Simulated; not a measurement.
Crystal: ThIr2.

```xyz
6
Lattice="0.0000 3.8210 3.8210 3.8210 0.0000 3.8210 3.8210 3.8210 0.0000" Properties=species:S:1:pos:R:3 pbc="T T T"
Th    5.7315    5.7315    5.7315
Th    3.8210    3.8210    3.8210
Ir    2.8658    0.9553    2.8658
Ir    2.8658    2.8658    0.9553
Ir    0.9553    2.8658    2.8658
Ir    0.9553    0.9553    0.9553
```

Base run:

* Program: an electronic-structure code
* Functional: r2SCAN
* Potentials or basis: built-in PAW
* Cutoff: 500 eV (not typed: the program's choice for these potentials)
* k mesh: 5 × 5 × 5
* Occupations: fermi-dirac, width 0.05 eV
* Spin: no spin polarisation
* Hubbard terms: Ir d U = 4 eV, Th f U = 4 eV

Its results: band gap on the k mesh none (metal or under the smearing width); pressure 8.5 GPa.

Task: The run is repeated on the same cell with these changes: hubbard terms from Ir d U = 4 eV, Th f U = 4 eV to none; hubbard projectors from ortho-atomic (the default) to none. What comes out?

Result: Band gap on the k mesh none (metal or under the smearing width); pressure 3.0 GPa.

Caveats: the magnetic or orbital state may not be the lowest; spin-orbit coupling is left out, which moves the levels of the heavy elements; the PAW data sets come from PBE, with cores solved anew for the run's functional, which leaves a small shift of forces and pressure; the density of states is complete only up to the lowest level of the last band computed; U without spin polarisation on a metal has little footing (some runs); the U is typed as a test and isn't derived for this compound (some runs).

Of two timed runs behind this (inputs of 6 atoms), the shorter took 13 s of wall time and the longer 15 s, on 2 threads of Arm Neoverse V1. Launch command: `dft run input.yaml --threads 2 --pin off --max-ram 5632MiB --backend cpu --events-out ev --progress --plain --runs-dir out`. The hosts were shared, so the times are rough. The program was a development build.
